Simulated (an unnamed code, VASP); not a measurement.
One calculation of TlCl, two programs

The input INCAR:

```
SYSTEM = TlCl
PREC     = Accurate       ! precision mode
ENCUT    = 520            ! plane-wave cutoff, eV
EDIFF    = 1E-7           ! SCF threshold, eV
ISMEAR   = 0              ! smearing method
SIGMA    = 0.05           ! smearing width, eV
LREAL    = .FALSE.        ! projectors in reciprocal space
LASPH    = .TRUE.         ! aspherical terms in the spheres
NELM     = 60             ! most SCF steps
ALGO     = Fast           ! electronic algorithm
ISIF     = 2              ! what is computed and relaxed
LWAVE    = .FALSE.        ! write WAVECAR
LCHARG   = .TRUE.         ! write CHGCAR
LELF     = .TRUE.         ! ELF
LVHAR    = .TRUE.       
NBANDS   = 17             ! bands
```

The input KPOINTS:

```
regular mesh
0
G
  8 8 8
  0 0 0
```

File POSCAR:

```
TlCl
1.0
    4.1407200000      0.0000000000      0.0000000000
    0.0000000000      4.1407200000      0.0000000000
    0.0000000000      0.0000000000      3.8340000000
Tl Cl
1 1
Direct
    0.0000000000      0.0000000000      0.0000000000
    0.5000000000      0.5000000000      0.5000000000
```

Input for the unnamed code:

```yaml
crystal:
  lattice:
    - [4.14072, 0.0, 0.0]
    - [0.0, 4.14072, 0.0]
    - [0.0, 0.0, 3.834]
  atoms:
    - { symbol: Tl, position: [0.0, 0.0, 0.0] }
    - { symbol: Cl, position: [0.5, 0.5, 0.5] }
basis:
  ecutwfc: 420
kpoints:
  mp_grid: { grid: [8, 8, 8] }
hamiltonian:
  xc: lda
scf:
  occupations: { method: gaussian, width: 0.05 }
output:
  forces: true
  stress: true
  eigenvalues: true
```

Change from the starting cell: strain +0.080 along x and y, +0.000 along z, atoms carried along.

Alike in both runs: task single point; functional LDA; k mesh 8 × 8 × 8; occupations gaussian, width 0.05 eV; no spin polarisation.

```csv
,VASP,unnamed code
version,VASP 6.6.1,unnamed code
potentials or method,"VASP PAW LDA potentials, release 64 (Tl_d, Cl)","scalar-relativistic, plane waves, PAW"
plane-wave cutoff (eV),520,420
valence electrons in the cell,20,20
```

The unnamed code gave:

| Item | Value |
| --- | --- |
| gap on the k mesh at the Fermi level (eV) | 1.87 |
| least direct gap on the mesh (eV) | 1.98 |
| pressure (GPa) | -5.1 |
| largest component of the traceless stress (GPa) | 1.25 |

Problem. Estimate VASP's values.

Solution. gap on the k mesh at the Fermi level (eV): 1.85; least direct gap on the mesh (eV): 1.97; pressure (GPa): -5.1; largest component of the traceless stress (GPa): 1.24.

Caveats: spin-orbit coupling is left out, which as a rule narrows the gap of such compounds by several tenths of an eV. A k mesh can miss the band edges.

Run times:

- unnamed code: 3 s of wall time on 1 thread (processor not recorded), started by `dft run input.yaml --threads 1 --pin off --max-ram 1228MiB --backend cpu --events-out ev --progress --plain --runs-dir out`.

Each time is that of a single run on a shared host, so it is rough. A run may also have computed things that aren't shown. The unnamed code was a development build.
